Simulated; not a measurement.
## What DFT gives for Ca3PN

```
CELL_PARAMETERS angstrom
4.80605 0.00000 0.00000
0.00000 4.80605 0.00000
0.00000 0.00000 4.80605
ATOMIC_POSITIONS crystal
Ca 0.00000 0.50000 0.50000
Ca 0.50000 0.00000 0.50000
Ca 0.50000 0.50000 0.00000
N 0.50000 0.50000 0.50000
P 0.00000 0.00000 0.00000
```

Level: PBE, no spin polarisation; 420 eV; 5×5×5 Γ-centred mesh; fermi-dirac occupations (width 0.1 eV); the program, fixed geometry.

Contacts: Ca–N at 2.40 Å: least valence density 0.30 e/Å³ and ELF 0.14 there, a closed-shell (ionic or weak) contact. P–Ca at 3.40 Å: least valence density 0.08 e/Å³ and ELF 0.07 there, a closed-shell (ionic or weak) contact. These are pseudo-fields; inside the PAW spheres they differ from the all-electron ones.
Forces: The forces vanish by the symmetry of the sites.
Stress: The pressure is -3.1 GPa (compression positive), so with the atoms held at these fractions the cell would first shrink.
Charges: Bader charges in e: Ca +1.36, P -2.08, N -2.00. In the mean Ca gives up most and P takes most.
Electronic structure: The gap is 0.89 eV, direct at the points sampled.

Origin: a database entry at a rescaled volume.

Cost: the run behind this (5 atoms in its input) needed 22 s of wall time on one thread (processor not recorded). The program was a development build.
